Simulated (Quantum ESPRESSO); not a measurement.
## NbIr: equation of state with PBEsol

The system is NbIr.

```xyz
2
Lattice="2.8503 0.0000 0.0000 0.0000 2.8503 0.0000 0.0000 0.0000 3.8610" Properties=species:S:1:pos:R:3 pbc="T T T"
Ir    0.0000    0.0000    0.0000
Nb    1.4252    1.4252    1.9305
```

- Program: Quantum ESPRESSO 7.5
- Task: equation of state
- Functional: PBEsol
- Potentials or basis: GBRV 1.5 PBEsol
- Cutoff: 612 eV
- Density cutoff: 4898 eV
- k mesh: 9 × 9 × 7
- Occupations: fermi-dirac, width 0.05 eV
- Spin: no spin polarisation

```yaml
Equilibrium_volume: 15.54 Å³/atom
Bulk_modulus_at_fixed_shape_and_positions: 280 GPa
Pressure_derivative_of_the_bulk_modulus: 4.4
```

Energy against volume, from the lowest point:
| volume (Å³/atom) | energy (meV/atom) |
| --- | --- |
| 14.743 | 38.01 |
| 15.057 | 12.69 |
| 15.371 | 0.47 |
| 15.684 | 0.00 |
| 15.998 | 10.07 |
| 16.312 | 29.59 |
| 16.625 | 57.56 |

All runs of the series together: 110 s on 2 threads of Intel(R) Xeon(R) Platinum 8259CL CPU @ 2.50GHz (Skylake/Cascade Lake), with other jobs on the host.

Caveat: the cell was scaled at fixed shape and fractional positions, which overstates the stiffness of a crystal with free parameters, most of all of layers and chains. The run has no spin-orbit coupling, so splittings on Ir are missing.
